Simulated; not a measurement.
Runs of the program on ScGa3. Symmetry: Pm-3m, No. 221, cubic system. The conventional cell has a = 4.095 Å, b = 4.095 Å, c = 4.095 Å, α = 90.00°, β = 90.00°, γ = 90.00°. Around Ga (site symmetry 4/mmm) lie 8 Ga at 2.90 Å and 4 Sc at 2.90 Å. Around Sc (site symmetry m-3m) lie 12 Ga at 2.90 Å.

```csv
task,level,spin,cell,k mesh,cutoff (eV),points for each segment of the path,gap on the mesh (eV),pressure (GPa),relaxed volume (Å³/atom)
band structure,BLYP,off,as given,7 × 7 × 7,420,14,none,(d),-
band structure,RPBE,off,as given,7 × 7 × 7,420,14,none,3.9,-
band structure,PBEsol,"SOC, no magnetisation",as given,5 × 5 × 5,420,14,none,-3.1,-
relaxation of cell and atoms,revPBE,off,relaxed,7 × 7 × 7,420,-,-,0.0,(b)
band structure,r2SCAN,"SOC, no magnetisation",as given,5 × 5 × 5,500,14,none,(a),-
band structure,LDA,"SOC, no magnetisation",as given,5 × 5 × 5,420,14,none,-6.1,-
relaxation of cell and atoms,PBEsol,off,relaxed,7 × 7 × 7,420,-,-,0.0,16.54
relaxation of cell and atoms,RPBE,off,relaxed,7 × 7 × 7,420,-,-,0.0,(c)
band structure,r2SCAN,off,as given,7 × 7 × 7,500,14,none,-1.3,-
band structure,PBEsol,off,as given,7 × 7 × 7,420,14,none,-2.6,-
relaxation of cell and atoms,BLYP,off,relaxed,7 × 7 × 7,420,-,-,0.0,18.88
band structure,revPBE,off,as given,7 × 7 × 7,420,14,none,3.2,-
```

Alike in all rows: potentials or basis built-in PAW; smearing fermi-dirac 0.05 eV.

Problem. Fill in the values left out.

Solution. (a) -1.5; (b) 18.01; (c) 18.19; (d) 6.7.

Caveats: the PAW data sets come from PBE, with cores solved anew for the run's functional, which leaves a small shift of forces and pressure; the plane-wave basis is chosen anew once the cell has moved, so the energies of steps on either side of that aren't comparable (some runs).

A k mesh can miss the band edges, and rows without SOC leave out spin-orbit coupling on Ga.

A gap of «none» marks a metal or a gap under the smearing width.

Runs at the PBE level aren't shown here.

Run times: 12 timed runs behind this (inputs of 4 atoms) took 1.8 s to 2.2 min of wall time each (median 3.8 s), on 1 to 2 threads of various Intel Xeon processors. Of these: BLYP band structure, 1.8 s on 2 threads; PBEsol band structure, 1.9 s on 2 threads; PBEsol cell relaxation, 3.7 s on 2 threads; BLYP cell relaxation, 5.5 s on 2 threads; LDA band structure with spin-orbit coupling, 21 s on 2 threads; r2SCAN band structure with spin-orbit coupling, 2.2 min on one thread. This isn't a like-for-like benchmark. The hosts were shared, and the program was a development build.
